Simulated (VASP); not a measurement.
Wanted: the native input for a VASP 6.6.1 run.

```yaml
Task: single point
Functional: PBE
Potentials_or_basis: VASP PAW PBE potentials, release 64 (Te_GW, Sr_sv_GW)
Cutoff: 450 eV
k_mesh: 4 × 4 × 4
Occupations: gaussian, width 0.02 eV
Spin: no spin polarisation
Further_INCAR_settings: ALGO = Fast; EDIFF = 1e-07
```

The structure of SrTe lies in POSCAR:

```
SrTe
1.0
    4.0879160000      0.0000000000      0.0000000000
    0.0000000000      4.0879160000      0.0000000000
    0.0000000000      0.0000000000      4.0879160000
Te Sr
1 1
Direct
    0.5000000000      0.5000000000      0.5000000000
    0.0000000000      0.0000000000      0.0000000000
```

The cell comes from a database or a generator and needn't be the stable form of this composition.

The input as run:

INCAR

```
SYSTEM = SrTe
  ALGO = Fast
  EDIFF = 1E-7
  ENCUT = 450
  GGA = PE
  ISIF = 2
  ISMEAR = 0
  LASPH = .True.
  LCHARG = .False.
  LREAL = .False.
  LWAVE = .False.
  NELM = 100
  PREC = Accurate
  SIGMA = 0.02
```

KPOINTS

```
k-points
0
Gamma
  4 4 4
  0 0 0
```

Potentials or basis: VASP PAW PBE potentials, release 64 (Te_GW, Sr_sv_GW).

Run with:

```sh
$ cat potpaw_PBE.64/Te_GW/POTCAR potpaw_PBE.64/Sr_sv_GW/POTCAR > POTCAR
$ mpirun -np 1 vasp_std > vasp.out
```

It gave:

The pressure is 0.2 GPa and the band gap on the k mesh is 0.45 eV, direct.

Caveat: spin-orbit coupling is left out, which moves the levels of the heavy elements.

Wall time 12 s on 1 thread of AMD EPYC 9R45 96-Core Processor (Zen 5), on a shared host, peak memory 0.13 GiB.
